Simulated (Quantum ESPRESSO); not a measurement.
**NbRu under changes of volume**

One of the cells (15.210 Å³/atom); the others are scaled copies at fixed shape and fractional positions:

```
Ru Nb
1.0
     3.00000    0.00000    0.00000
     0.00000    3.00000    0.00000
     0.00000    0.00000    3.38000
Ru Nb
1 1
Direct
  0.50000 0.50000 0.50000
  0.00000 0.00000 0.00000
```

```yaml
Program: Quantum ESPRESSO 7.5
Functional: PBE
Potentials_or_basis: SSSP 1.3 efficiency PBE
Cutoff: 816 eV
Density_cutoff: 5987 eV
k_mesh: 9 × 9 × 8
Occupations: fermi-dirac, width 0.05 eV
Spin: no spin polarisation
```

```tsv
volume (Å³/atom)	energy over the lowest point (meV/atom)	pressure (GPa)
14.297	156.71	32.9
14.602	101.36	25.5
14.906	59.28	18.8
15.210	29.20	12.8
15.514	9.95	7.4
15.818	?	?
16.123	0.00	-2.0
```

Problem. What does the run at 15.818 Å³/atom give?

Solution. Energy over the lowest point 0.52 meV/atom; pressure 2.4 GPa.

Worked out: A Birch-Murnaghan fit of order 3 (a polynomial in V^(-2/3)) to the other rows has its minimum at 15.99 Å³/atom with B0 = V·E''(V) = 235 GPa and B' = 4.0 at fixed shape and positions, which overstates the stiffness. It gives 0.50 meV/atom at 15.818 Å³/atom, against the run's 0.52, and -dE/dV = 2.5 GPa, against 2.4.

Energies are extrapolated to zero smearing.

Time and hardware: 7 timed runs behind this (PBE single point; inputs of 2 atoms) took 42 to 52 s of wall time each (median 47 s), on one thread of Arm Neoverse V1. Launch command: `OMP_NUM_THREADS=1 pw.x -in pw.in > pw.out`. The hosts were shared with other jobs, which can slow a run.
